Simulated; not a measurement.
Crystal: SrSi.

```
Sr Si
1.0
     2.41500   -5.66500    0.00000
     2.41500    5.66500    0.00000
     0.00000    0.00000    4.04000
Sr Si
2 2
Direct
  0.36000 0.64000 0.25000
  0.64000 0.36000 0.75000
  0.06600 0.93400 0.25000
  0.93400 0.06600 0.75000
```

```yaml
Program: an electronic-structure code
Task: single point
Functional: PBE
Potentials_or_basis: built-in PAW
Cutoff: "420 eV (not typed: the program's choice for these potentials)"
k_mesh: 6 × 6 × 7
Occupations: fermi-dirac, width 0.05 eV
Spin: no spin polarisation
```

On this cell: pressure 0.0 GPa; largest force 0.256 eV/Å; band gap on the k mesh none (metal or under the smearing width).

The same run follows on a disturbed copy (atoms moved at random, drawn with an rms of 0.05 Å):

```xyz
4
Lattice="2.4150 -5.6650 0.0000 2.4150 5.6650 0.0000 0.0000 0.0000 4.0400" Properties=species:S:1:pos:R:3 pbc="T T T"
Sr    2.4395    1.6186    1.0056
Sr    2.4355   -1.6084    3.0262
Si    2.4243    4.9065    1.0080
Si    2.3792   -4.9080    3.0066
```

Task: What does the disturbed cell give?

Result: The energy (extrapolated to zero smearing) moves by +5.6 meV/atom; pressure -0.1 GPa; largest force 0.433 eV/Å; band gap on the k mesh none (metal or under the smearing width).

Forces in eV/Å, atoms in the order of the input:
```
Sr  -0.149 -0.244 -0.038
Sr  -0.060  0.220 -0.001
Si   0.029  0.398 -0.087
Si   0.180 -0.374  0.126
```

Stress tensor (GPa, compression positive):
```
 0.00  0.03  0.01
 0.03 -0.28  0.15
 0.01  0.15  0.01
```

Of two timed runs behind this (PBE single point; inputs of 4 atoms), the shorter took 2.9 s of wall time and the longer 16 s, on 2 threads of Arm Neoverse V2. Launch command: `dft run input.yaml --threads 2 --pin off --max-ram 5120MiB --backend cpu --events-out ev --progress --plain --runs-dir out`. The hosts were shared with other jobs. The program was a development build.
